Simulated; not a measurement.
**Where the states of LiGa lie**

```yaml
crystal:
  lattice:
    - [0.00000, 3.08450, 3.08450]
    - [3.08450, 0.00000, 3.08450]
    - [3.08450, 3.08450, 0.00000]
  atoms:
    - { symbol: Li, position: [0.00000, 0.00000, 0.00000] }
    - { symbol: Li, position: [0.25000, 0.25000, 0.25000] }
    - { symbol: Ga, position: [0.50000, 0.50000, 0.50000] }
    - { symbol: Ga, position: [0.75000, 0.75000, 0.75000] }
```

The cell is COD entry 1540165, as deposited and not checked against the literature; nothing was relaxed.

These are results of an electronic-structure code, DFT, PBE, all-electron LAPW, scalar-relativistic, not measurements.

Settings: a Γ-centred 12×12×12 k mesh, Fermi–Dirac smearing of 0.05 eV, basis error target 0.5 meV/atom, no spin polarisation.

States per eV and cell, averaged over 0.6 eV, from -5.8 to 0.6 eV, with energies (bin centres) from the Fermi level; empty bins are left out. 

```csv
E (eV),total
-5.6,0.59
-5.0,0.38
-4.4,0.37
-3.8,1.43
-3.2,1.63
-2.6,1.39
-2.0,1.12
-1.4,0.84
-0.8,0.41
-0.2,0.24
0.4,1.91
```

Run time: the run behind this (4 atoms in its input) took 55 s of wall time on one thread of Arm Neoverse V1, with a peak memory of 0.58 GiB. The host was shared with other jobs. The program was a development build.
